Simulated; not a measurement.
**K: levels along high-symmetry lines**

```xyz
1
Lattice="-2.6976 2.6976 2.6976 2.6976 -2.6976 2.6976 2.6976 2.6976 -2.6976" Properties=species:S:1:pos:R:3 pbc="T T T"
K     0.0000    0.0000    0.0000
```

Structure from Materials Project entry mp-58 (possibly hypothetical), not relaxed further.

All numbers below come from DFT, r2SCAN, all-electron LAPW, scalar-relativistic.

Numerical set-up: a Γ-centred 10×10×10 k mesh, Fermi–Dirac smearing of 0.05 eV, basis error target 0.5 meV/atom, no spin polarisation.

Points in fractions of the reciprocal vectors of this cell: Γ (0, 0, 0), H (0.5, -0.5, 0.5), N (0, 0, 0.5), P (0.25, 0.25, 0.25). The path joins them by straight lines in the order Γ–H–N–Γ–P–H–P–N; legs that retrace an earlier one aren't tabulated. Energies are in eV from the Fermi level.

Question: Is there a gap?

Answer: none: with an odd electron count and no spin polarisation the bands can't all be full, a metal in this set-up (spin order or a larger cell could open a gap).

Question: List the levels between -8 and 3 eV at the symmetry points.

Answer: 
Γ: -2.21
H: 1.83 (×2)
N: 0.58, 0.61
P: 1.53 (×3)

Cost: the run behind this needed 3.4 s of wall time on one thread of Arm Neoverse V1. The command was `dft run input.yaml --threads 1 --pin off --max-ram 2048MiB --backend cpu --events-out ev --progress --plain --runs-dir out`. The host was shared, and the program was a development build.
